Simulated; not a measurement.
Input and command of a calculation (plane waves; scalar-relativistic PAW potentials unless the input names others):

```yaml
crystal:
  lattice:
    - [4.2161367374, 0.0, 0.0]
    - [0.0, 4.2161367374, 0.0]
    - [0.0, 0.0, 4.2161367374]
  atoms:
    - { symbol: W, position: [0.5, 0.5, 0.0084646456] }
    - { symbol: W, position: [0.0, 0.5, 0.4957303035] }
    - { symbol: W, position: [0.5, 0.0, 0.4957303035] }
    - { symbol: "N", position: [0.5, 0.5, 0.5231254359] }
    - { symbol: "N", position: [0.5, 0.0, -0.0097242514] }
    - { symbol: "N", position: [0.0, 0.5, -0.0097242514] }
    - { symbol: "N", position: [0.0, 0.0, 0.4973041158] }
basis:
  ecutwfc: 420
kpoints:
  mp_grid: { grid: [10, 10, 10] }
hamiltonian:
  xc: pbe
scf:
  occupations: { method: gaussian, width: 0.15 }
  mixing_beta: 60
  max_iter: 60
output:
  forces: true
  eigenvalues: true
  stress: true
```

```bash
dft run input.yaml --threads 2 --pin off --max-ram 5120MiB --backend cpu --events-out ev --progress --plain --runs-dir out
```

Q: What will the program do with this input?

A: The program refuses it, because of a keyword of another program (scf.mixing_beta: not typed → 60). Without that key it is accepted.

Abridged log:
```
Error: YAML parse error: error: line 22 column 3: unknown field `mixing_beta`, expected one of max_iter, algorithm, n_extra_bands, self_checks, convergence, lower_state_search, omitted_lower_state_checks, lower_solution_reach, mixing, occupations, eigensolver, initial_density, exx
  --> <input>:22:3
   |
20 | scf:
21 |   occupations: { method: gaussian, width: 0.15 }
22 |   mixing_beta: 60
   |   ^ unknown field `mixing_beta`, expected one of max_iter, algorithm, n_extra_bands, self_checks, convergence, lower_state_search, omitted_lower_state_checks, lower_solution_reach, mixing, occupations, eigensolver, initial_density, exx
23 |   max_iter: 60
24 | output:
   |
```